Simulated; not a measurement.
Calculated ¹⁷O NMR of the central transition for LuPO4

Cell: a structure deposited in the COD (listed for 573 K), its atoms then relaxed with PBE in this cell.

Space group I4_1/amd:1 (No. 141); a = 6.7989, c = 5.9664 Å.

```
site  Wyckoff  site symmetry       x       y       z
  Lu       4a           -4m2  0.0000  0.5000  0.2500
   P       4b           -4m2  0.0000  0.0000  0.5000
   O      16h            .m.  0.0000  0.1775  0.3371
```

One atom of each set is listed; the run and its k-mesh use a cell of 12 atoms with edges of 5.66, 5.66, 5.66 Å.

Method: Kohn–Sham DFT, PBE, plane waves and PAW (field gradients read without the response of the frozen cores, which leaves them typically 4 to 6 % off), scalar-relativistic, 420 eV cutoff, Γ-centred 5×5×5 k-points, Fermi–Dirac smearing 0.02 eV.

¹⁷O has I = 5/2 and Q = -25.58 mb (Pyykkö 2018); at 23.5 T its Larmor frequency is ν₀ = 135.7 MHz. Only the quadrupole interaction is simulated: positions count from each site's isotropic chemical shift, and J coupling is left out, as are shift anisotropy and dipolar coupling, which fast spinning averages.

(1) Simulate the second-order pattern (fast magic-angle spinning, Gaussian broadening 0.1 kHz) of site O (1 P at 1.55 Å, 2 Lu at 2.25–2.35 Å).

## Answers

(1) The calculation gives C_Q = -5.89 MHz and η = 0.21, so ν_Q = 0.884 MHz and the centre of gravity lies at -11.5 ppm (-1.56 kHz).

```json
{"offset (kHz)": "-4.022", "height": "0"}
{"offset (kHz)": "-3.853", "height": "4"}
{"offset (kHz)": "-3.685", "height": "7"}
{"offset (kHz)": "-3.516", "height": "7"}
{"offset (kHz)": "-3.347", "height": "8"}
{"offset (kHz)": "-3.179", "height": "8"}
{"offset (kHz)": "-3.010", "height": "8"}
{"offset (kHz)": "-2.842", "height": "9"}
{"offset (kHz)": "-2.673", "height": "23"}
{"offset (kHz)": "-2.504", "height": "48"}
{"offset (kHz)": "-2.336", "height": "73"}
{"offset (kHz)": "-2.167", "height": "82"}
{"offset (kHz)": "-1.999", "height": "61"}
{"offset (kHz)": "-1.830", "height": "55"}
{"offset (kHz)": "-1.662", "height": "53"}
{"offset (kHz)": "-1.493", "height": "53"}
{"offset (kHz)": "-1.324", "height": "56"}
{"offset (kHz)": "-1.156", "height": "61"}
{"offset (kHz)": "-0.987", "height": "72"}
{"offset (kHz)": "-0.819", "height": "100"}
{"offset (kHz)": "-0.650", "height": "76"}
{"offset (kHz)": "-0.481", "height": "60"}
{"offset (kHz)": "-0.313", "height": "20"}
{"offset (kHz)": "-0.144", "height": "0"}
```

At O V_zz points along its shortest bond, to P (within 4°).

Without spin–orbit coupling the gradients at and beside Lu can be off by some per cent, at some sites by more.

Timing: the run behind this (12 atoms in its input) needed 27 s of wall time on one thread of Intel Xeon 6975P-C (Granite Rapids), with a peak memory of 0.55 GiB. Command: `dft run input.yaml --threads 1 --pin off --max-ram 3072MiB --backend cpu --events-out ev --progress --plain --runs-dir out`. The host was shared with other jobs. The program was a development build.
